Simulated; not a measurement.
A plane-wave DFT run (scalar-relativistic PAW potentials unless the input names others): input and command.

```yaml
crystal:
  lattice:
    - [5.8248247802, 0.0, 0.0]
    - [0.0, 6.272974637, 0.4115071362]
    - [0.0, 0.1966752406, 2.9980981797]
  atoms:
    - { symbol: Ge, position: [0.1692850791, 0.6276623225, 0.0] }
    - { symbol: Ge, position: [0.8307149209, 0.3723376775, 0.0] }
    - { symbol: Ge, position: [0.3307149209, 0.1276623225, 0.5] }
    - { symbol: Ge, position: [0.6692850791, 0.8723376775, 0.5] }
    - { symbol: Pt, position: [0.0, 0.0, 0.0] }
    - { symbol: Pt, position: [0.5, 0.5, 0.5] }
basis:
  ecutwfc: "400 eV"
kpoints:
  mp_grid: { grid: [8, 8, 16] }
hamiltonian:
  xc: pbe
  dispersion: d3bjatm
scf:
  occupations: { method: gaussian, width: 0.15 }
output:
  forces: true
  eigenvalues: true
  stress: true
```

```bash
dft run input.yaml --threads 1 --pin off --max-ram 2560MiB --backend cpu --events-out ev --progress --plain --runs-dir out
```

Abridged log:
```
Warning: basis.ecutwfc = 400 eV is below the records' recommended 420 eV, and the density's cutoff is lower with it unless basis.ecutrho_ratio is high enough to keep the records' density cutoff: compare with a run at a higher cutoff
Pseudopotentials: kind: paw
Pseudopotential: Ge, paw, valence charge 14, recommended cutoff 420 eV (normal)
Pseudopotential: Pt, paw, valence charge 18, recommended cutoff 420 eV (normal)
Functional definition: PBE
Crystal: 6 atoms, lattice volume = 109.076 Å³
Basis set: ecut = 400 eV, 1981 PW (Γ), exchange–correlation on 80×90×40 points (8 copies of the dense FFT grid, shifted against one another)
Bands: 56, of which v1, the nominal top of the filled ones, is band 46 counted from 1 (45 counted from 0)
Symmetry: 4 space group operations
Space group: P21/c (ITA 14), of the structure as read, at distance tolerance 4.8e-5 Å
k-points: 330 of 1024
Initial density: superposition of atomic densities (neutral atoms: chi_scale 0, normalization atom), corrected by the library's trained network
Initial wavefunctions: pseudopotential atomic-orbital guess
Functional: x = pbe(κ = 0.804, μ = 0.21951497), c = pbe(β = 0.06672455)
SCF iter   1: F=—  HF=-42230.331453 eV  |F-HF|=—  |Δ(HF+E_count)|=         —  Δρ=3.14e-3  dr2=4.72e-3  ethr=1.77e-3  ⟨swp⟩=5.7  Hψ=61951  notcnv=0  defer=12
SCF iter   2: F=—  HF=-42230.333377 eV  |F-HF|=—  |Δ(HF+E_count)|=   1.92e-3  Δρ=1.78e-3  dr2=1.83e-3  ethr=5.13e-6  ⟨swp⟩=2.0  Hψ=25505  notcnv=0  defer=12
SCF iter   3: F=—  HF=-42230.333509 eV  |F-HF|=—  |Δ(HF+E_count)|=   1.32e-4  Δρ=3.03e-4  dr2=8.76e-5  ethr=1.99e-6  ⟨swp⟩=2.0  Hψ=23349  notcnv=0  defer=12
SCF iter   4: F=—  HF=-42230.333546 eV  |F-HF|=—  |Δ(HF+E_count)|=   3.68e-5  Δρ=1.11e-4  dr2=1.66e-5  ethr=9.52e-8  ⟨swp⟩=2.0  Hψ=30059  notcnv=0  defer=12
SCF iter   5: F=—  HF=-42230.333548 eV  |F-HF|=—  |Δ(HF+E_count)|=   2.57e-6  Δρ=4.05e-5  dr2=1.73e-6  ethr=1.80e-8  ⟨swp⟩=2.0  Hψ=30022  notcnv=0  defer=12
SCF iter   6: F=—  HF=-42230.333547 eV  |F-HF|=—  |Δ(HF+E_count)|=   9.05e-7  Δρ=1.82e-5  dr2=4.72e-7  ethr=1.88e-9  ⟨swp⟩=2.0  Hψ=29995  notcnv=0  defer=12
SCF iter   7: F=-42230.333547 eV  HF=-42230.333547 eV  |F-HF|=1.99e-8  |Δ(HF+E_count)|=   3.74e-8  Δρ=6.06e-6  dr2=7.03e-8  ethr=1.09e-10  ⟨swp⟩=5.4  Hψ=75416  notcnv=0
SCF 1 converged in 7 iterations: F = -42230.333547 eV  dr2 = 7.03e-8
SCF converged after 7 iterations
Free energy (F): -42230.333547 eV
Harris-Foulkes:  -42230.333547 eV  (|F-HF|=1.99e-8)
Internal energy: -42230.308529 eV  (E = F + TS)
E sigma→0 (E₀):  -42230.321038 eV
Entropy (-TS):   -0.025019 eV (-4.170 meV/atom)
Fermi energy:    13.726845 eV
  E_disp       = -2.497425  (pairwise vdW)
--- Forces (eV/Å), atoms counted from 1 ---
  atom   1  Ge    -0.10204940     0.03458739    -0.10697187
  atom   2  Ge     0.10204940    -0.03458739     0.10697187
  atom   3  Ge     0.10204940     0.03458739    -0.10697187
  atom   4  Ge    -0.10204940    -0.03458739     0.10697187
  atom   5  Pt     0.00000000     0.00000000     0.00000000
  atom   6  Pt     0.00000000     0.00000000     0.00000000
--- Stress (GPa, compression-positive) ---
       -2.802770       0.000000       0.000000
        0.000000      -2.885389      -3.853932
        0.000000      -3.853932      -2.774180
  P = ⅓ Tr σ = -2.8208 GPa (-28.208 kbar)
```

Apart from outputs and empty bands, the input differs from a reference run on usual settings in basis.ecutwfc: 420 → "400 eV"; hamiltonian.dispersion: not typed → "d3bjatm". The reference, at the same geometry (not necessarily relaxed), gave pressure 0.60 GPa, largest force 0.152 eV/Å, no gap on the mesh. This run converged in 7 SCF iterations (reference: 7) with an energy at zero smearing 416 meV/atom below the reference's (the Hamiltonian itself differs), pressure -2.82 GPa, largest force 0.152 eV/Å, no gap on the mesh. Its cutoff is looser than usual. The Hamiltonian differs as well, so the change in the result can't be put down to that alone.

The run took 27 s on 1 thread of AMD EPYC 9R45 96-Core Processor (Zen 5) (shared host), peak memory 1.3 GiB.